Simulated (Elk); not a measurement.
## Core levels of Hg

```xyz
1
Lattice="2.2852 1.3193 1.7422 -2.2852 1.3193 1.7422 0.0000 -2.6387 1.7422" Properties=species:S:1:pos:R:3 pbc="T T T"
Hg    0.0000    0.0000    0.0000
```

Structure from Materials Project entry mp-982872 (possibly hypothetical), not relaxed further.

These are results of DFT, PBE, all-electron APW+lo, Dirac cores, scalar-relativistic bands (Elk 11.2.3 with local patches), not measurements.

Sampling and basis: a Γ-centred 10×10×10 k mesh, Fermi–Dirac smearing of 0.0272 eV, R·Kmax = 8 on the mean sphere radius, lmax = 10, no spin polarisation; no run of a second program bears this one out, and levels, gaps and moments can depend on Elk's basis and start.

Levels are Kohn–Sham eigenvalues in eV below the Fermi level. Cores are solved by the Dirac equation on point nuclei, without Breit or QED terms; the bands are scalar-relativistic. These are initial-state values: measured binding energies are usually larger (except deep s levels of the heaviest atoms), while splittings and shifts carry over better.

(1) List the core levels of Hg.

(2) What are the spin–orbit splittings of the core shells of Hg?

Shifts from these values (positive: deeper below the Fermi level) under changes of the run:

| change | Hg 1s (eV) | Hg 5s (eV) |
| --- | --- | --- |
| functional LDA | ? | ? |
| volume scaled by 1.06 | -0.08 | -0.08 |
| volume scaled by 0.97 | +0.12 | +0.12 |

(3) Fill in "Hg 1s (eV)" for the row "functional LDA".

(4) Give the missing entry: row "functional LDA", column "Hg 5s (eV)".

Results:

(1) 1s 83046.5, 2s 14703.9, 2p1/2 14104.8, 2p3/2 12156.6, 3s 3486.6, 3p1/2 3217.4, 3p3/2 2785.9, 3d3/2 2341.3, 3d5/2 2248.9, 4s 764.23, 4p1/2 648.89, 4p3/2 544.69, 4d3/2 356.50, 4d5/2 337.08, 4f5/2 94.92, 4f7/2 90.72, 5s 114.60.

(2) 2p 1948.2 eV, 3p 431.5 eV, 3d 92.4 eV, 4p 104.2 eV, 4d 19.4 eV, 4f 4.2 eV.

(3) -66.36.

(4) +0.05.

Cost: 4 timed runs behind this took 19 to 43 s of wall time each, on one thread (processor not recorded).
